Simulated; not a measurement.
Single points with r2SCAN, PAW, spin-restricted, at the geometries given.

Problem. Which of them gave these results: no gap, pressure 4.6 GPa, largest force 1.08 eV/Å, largest positive Bader charge +0.77 e?
A.
GaHAu (500 eV, 6×6×11 mesh on the cell that ran, as a rule the primitive one, fermi-dirac 0.1 eV)
Space group P-62m (No. 189). a = 6.900 Å, b = 6.900 Å, c = 3.159 Å, α = 90.00°, β = 90.00°, γ = 120.00°
```json
{"atom": "Au", "site": "1a", "symmetry": "-62m", "x": "0.0000", "y": "0.0000", "z": "0.0000"}
{"atom": "Au", "site": "2d", "symmetry": "-6..", "x": "0.3333", "y": "0.6667", "z": "0.5000"}
{"atom": "Ga", "site": "3g", "symmetry": "m2m", "x": "0.2816", "y": "0.0000", "z": "0.5000"}
{"atom": "H", "site": "3f", "symmetry": "m2m", "x": "0.6152", "y": "0.0000", "z": "0.0000"}
```
B.
BiCl (500 eV, 9×9×9 mesh on the cell that ran, as a rule the primitive one, fermi-dirac 0.1 eV)
```cif
data_structure
_symmetry_space_group_name_H-M 'Pm-3m'
_symmetry_Int_Tables_number 221
_cell_length_a 3.9097
_cell_length_b 3.9097
_cell_length_c 3.9097
_cell_angle_alpha 90.000
_cell_angle_beta 90.000
_cell_angle_gamma 90.000
_cell_volume 59.76
loop_
_atom_site_label
_atom_site_type_symbol
_atom_site_symmetry_multiplicity
_atom_site_Wyckoff_symbol
_atom_site_fract_x
_atom_site_fract_y
_atom_site_fract_z
_atom_site_occupancy
Bi1 Bi 1 a 0.00000 0.00000 0.00000 1
Cl1 Cl 1 b 0.50000 0.50000 0.50000 1
```
C.
CsGeI3 (500 eV, 4×4×4 mesh on the cell that ran, as a rule the primitive one, gaussian 0.0378 eV)
```
I Cs Ge
1.0
     4.20657    2.42866    3.55985
    -4.20657    2.42866    3.55985
     0.00000   -4.85733    3.55985
I Cs Ge
3 1 1
Direct
  0.50693 0.99874 0.50693
  0.50693 0.50693 0.99874
  0.99874 0.50693 0.50693
  0.01000 0.01000 0.01000
  0.53943 0.53943 0.53943
```

Solution. A. The others gave BiCl: no gap, -4.8 GPa; CsGeI3: gap 1.01 eV, 0.2 GPa.

Origins: BiCl, a known structure type with other elements, at an estimated volume; GaHAu, a known structure type with other elements, at an estimated volume; CsGeI3, a database entry at a rescaled volume. Caveats for one or more cells: many states at the Fermi level without spin polarisation, so a magnetic state may lie lower; no spin-orbit coupling, which can shift this gap by tenths of an eV.

Time and hardware: 3 timed runs behind this (inputs of 2 to 9 atoms) took 9.7 s to 2.4 min of wall time each, on one thread (processor not recorded). The program was a development build.
